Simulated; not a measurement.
Set up this calculation, as the native input.

```
Task                : single point
Functional          : PBE0
Potentials or basis : built-in PAW
Cutoff              : 420 eV (not typed: the program's choice for these potentials)
k mesh              : 6 × 6 × 4
Occupations         : fermi-dirac, width 0.05 eV
Spin                : no spin polarisation
```

CuO (Tenorite):

```
Cu O
1.0
     2.34465   -1.71340    0.00000
     2.34465    1.71340    0.00000
    -0.86055    0.00000    5.05944
Cu O
2 2
Direct
  0.49680 0.00320 0.50000
  0.00320 0.49680 0.00000
  0.40560 0.57140 0.75370
  0.57140 0.40560 0.25370
```

These files were run (other wordings do the same):

input

```
crystal:
  lattice:
    - [2.34465, -1.7134, 0.0]
    - [2.34465, 1.7134, 0.0]
    - [-0.8605543552, 0.0, 5.0594363927]
  atoms:
    - { symbol: Cu, position: [0.4968, 0.0032, 0.5] }
    - { symbol: Cu, position: [0.0032, 0.4968, 0.0] }
    - { symbol: O, position: [0.4056, 0.5714, 0.7537] }
    - { symbol: O, position: [0.5714, 0.4056, 0.2537] }
hamiltonian:
  xc: pbe0
  pseudopotentials: { kind: paw }
kpoints:
  mp_grid: { grid: [6, 6, 4] }
scf:
  occupations: { method: fermi_dirac, width: 0.05 }
output:
  forces: true
  stress: true
  eigenvalues: true
```

Results of the run:

- Pressure: -0.2 GPa
- Largest force: 0.667 eV/Å
- Band gap on the k mesh: none (metal or under the smearing width)

Caveat: the k mesh is coarse (spacing up to 0.38 Å⁻¹), so the values aren't converged, least of all with exact exchange; the pressure holds a Pulay correction of +0.7 GPa for the finite cutoff; the run has no spin polarisation; the PAW data sets come from PBE, with cores solved anew for the run's functional, which leaves a small shift of forces and pressure; the thresholds are loose for stress.

Wall time 22 s on 1 × NVIDIA H100 80GB HBM3 with 2 threads of AMD EPYC 7R13 Processor (Zen 3), with other jobs on the host, peak memory 2.5 GiB.
